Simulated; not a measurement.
## Si3Mo5: field gradients at two levels of theory

Cell: a computed structure from the Materials Project (it need not be an observed phase), atoms as given.

Space group P6_3/mcm (No. 193); a = 7.3200, c = 5.0677 Å, γ = 120.00°.

```
site  Wyckoff  site symmetry       x       y       z
  Si       6g            m2m  0.3929  0.3929  0.7500
 Mo7       4d            3.2  0.6667  0.3333  0.0000
Mo11       6g            m2m  0.7602  0.7602  0.7500
```

One atom of each set is listed.

First run. The numbers come from a DFT calculation (PBE, plane waves and PAW, scalar-relativistic, 420 eV cutoff, Γ-centred 5×5×7 k-points, Fermi–Dirac smearing 0.05 eV).

```csv
site,V_zz (10²¹ V/m²),η
Si,3.56,0.58
Mo7,-5.72,0.00
Mo11,-4.76,0.63
```

Second run. The same atoms and settings, except that the functional is r2SCAN and the cutoff is 500 eV.

**Question.** Given the first result, estimate the second.

**Answer.** 

```json
{"site": "Si", "V_zz": "3.57", "η": "0.59", "change of V_zz": "+0.01"}
{"site": "Mo7", "V_zz": "-5.56", "η": "0.00", "change of V_zz": "+0.16"}
{"site": "Mo11", "V_zz": "-5.08", "η": "0.60", "change of V_zz": "-0.32"}
```

The largest change of V_zz is on Mo11, from -4.76 to -5.08. In per cent, |V_zz| changes by 0 on Si, -3 to +7 on Mo (all sites that start above 2).

The run finds no gap above 0.1 eV (a metal, or nearly one), so the gradients can move by 10 % or more with the k-mesh. Without spin–orbit coupling (the program notes it for Mo) the gradients can shift by some per cent, and by up to a factor of two, as the program warns.
For the second run: At this cell the principal stresses reach 5 GPa in size with r2SCAN, which can matter for small gradients.

Cost: of two timed runs behind this (inputs of 16 atoms), the shorter took 42 s of wall time and the longer 74 s, on one thread of Arm Neoverse V2. Launch command: `dft run input.yaml --threads 1 --pin off --max-ram 2560MiB --backend cpu --events-out ev --progress --plain --runs-dir out`. The hosts were shared, so the times are rough. The program was a development build.
